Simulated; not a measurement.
Set up this calculation, as the native input.

| Item | Value |
| --- | --- |
| Task | band structure |
| Functional | r2SCAN50 |
| Potentials or basis | built-in PAW |
| Cutoff | 500 eV (not typed: the program's choice for these potentials) |
| k mesh | 4 × 4 × 2 |
| Occupations | fermi-dirac, width 0.05 eV |
| Spin | no spin polarisation |
| Path | [["G", "M", "K", "G", "A", "L", "H", "A"], ["L", "M"], ["K", "H"]] |
| Points for each segment of the path | 4 |

InP:

```
In P
1.0
     4.16811    0.00000    0.00000
    -2.08406    3.60969    0.00000
     0.00000    0.00000    6.83999
In P
2 2
Direct
  0.33333 0.66667 0.00020
  0.66667 0.33333 0.50020
  0.33333 0.66667 0.37480
  0.66667 0.33333 0.87480
```

Measurements of this composition are mostly on another form, of space group No. 216.

These files were run (other wordings do the same):

input.yaml

```yaml
crystal:
  lattice:
    - [4.1681106533, 0.0, 0.0]
    - [-2.0840553266, 3.6096897115, 0.0]
    - [0.0, 0.0, 6.83999007]
  atoms:
    - { symbol: In, position: [0.3333333333, 0.6666666667, 0.00019625] }
    - { symbol: In, position: [0.6666666667, 0.3333333333, 0.50019625] }
    - { symbol: P, position: [0.3333333333, 0.6666666667, 0.37480475] }
    - { symbol: P, position: [0.6666666667, 0.3333333333, 0.87480475] }
hamiltonian:
  xc: r2scan50
  pseudopotentials: { kind: paw }
kpoints:
  mp_grid: { grid: [4, 4, 2] }
  band_path:
    path:
      - [[0.0, 0.0, 0.0], [0.5, 0.0, 0.0], [0.3333333333, 0.3333333333, 0.0], [0.0, 0.0, 0.0], [0.0, 0.0, 0.5], [0.5, 0.0, 0.5], [0.3333333333, 0.3333333333, 0.5], [0.0, 0.0, 0.5]]
      - [[0.5, 0.0, 0.5], [0.5, 0.0, 0.0]]
      - [[0.3333333333, 0.3333333333, 0.0], [0.3333333333, 0.3333333333, 0.5]]
    npoints: 4
scf:
  occupations: { method: fermi_dirac, width: 0.05 }
  n_extra_bands: 10
output:
  forces: true
  stress: true
  eigenvalues: true
  fatbands: false
```

Potentials or basis: built-in PAW.

Launch:

```sh
$ dft run input.yaml --threads 2 --pin off --max-ram 5632MiB --backend cpu --events-out ev --progress --plain --runs-dir out
```

It gave:

| Quantity | Value |
| --- | --- |
| Pressure | -2.3 GPa |
| Band gap on the k mesh | 3.69 eV, direct |
| Band gap along the path | 3.69 eV, direct |

Caveat: the k mesh is coarse (spacing up to 0.46 Å⁻¹), so the values aren't converged, least of all with exact exchange; spin-orbit coupling is left out, which moves the levels of the heavy elements; the PAW data sets come from PBE, with cores solved anew for the run's functional, which leaves a small shift of forces and pressure; the thresholds are loose for stress.

Run time: 10 min on 2 threads of Intel(R) Xeon(R) Processor @ 2.50GHz (Skylake/Cascade Lake), on a shared host, peak memory 1.4 GiB.
